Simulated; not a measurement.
Rigid (100) slab of Rh, space group Fm-3m (No. 225):

```
Rh
1.0
     2.67286    0.00000    0.00000
     0.00000    2.67286    0.00000
     0.00000    0.00000   22.66999
Rh
4
Direct
  0.50000 0.50000 0.37495
  0.00000 0.00000 0.45832
  0.50000 0.50000 0.54191
  0.00000 0.00000 0.62202
```

These are results of an electronic-structure code, DFT PBEsol, scalar-relativistic, plane waves, PAW, not measurements. Cutoff 420 eV; k points 11×11×1 on the computed 5-atom cell (Γ-centred); Gaussian smearing, width 0.10 eV; no spin polarisation. The cell repeats along c with a dipole correction in the vacuum.

An adatom of N is held over the places (i/4, j/4) of the 1×1 surface cell, counted from the highest atom (Rh), and only its height relaxes; one adatom per 7.1 Å².

Heights over the highest slab atom in Å:

| i | j=0 | j=1 | j=2 | j=3 |
| --- | --- | --- | --- | --- |
| 0 | 1.65 | 1.54 | 1.26 | 1.54 |
| 1 | 1.54 | 1.43 | 1.17 | 1.43 |
| 2 | 1.26 | 1.17 | 0.84 | 1.17 |
| 3 | 1.54 | 1.43 | 1.17 | 1.43 |

Problem. Among these places, where is the adatom most and least stable, and how far apart in energy?

Solution. Lowest at (i, j) = (2, 2); highest at (1, 1), (1, 3), (3, 1), (3, 3), 1.15 eV above. All energies in eV:

```csv
i,j=0,j=1,j=2,j=3
0,0.71,0.89,0.17,0.89
1,0.89,1.15,0.47,1.15
2,0.17,0.47,0.00,0.47
3,0.89,1.15,0.47,1.15
```

Spin polarisation was left out, and a magnetic state may lie lower.

Wall-clock times, where recorded: PBEsol cell relaxation, 7.1 s on 2 threads; PBEsol relaxation (7 runs, 4 to 5 atoms), 62 s to 1.9 min each on 1 to 2 threads. They ran on various Arm Neoverse and Intel Xeon processors. The times give a sense of scale, and aren't a controlled comparison. The hosts were shared, so the times are rough. The program was a development build.
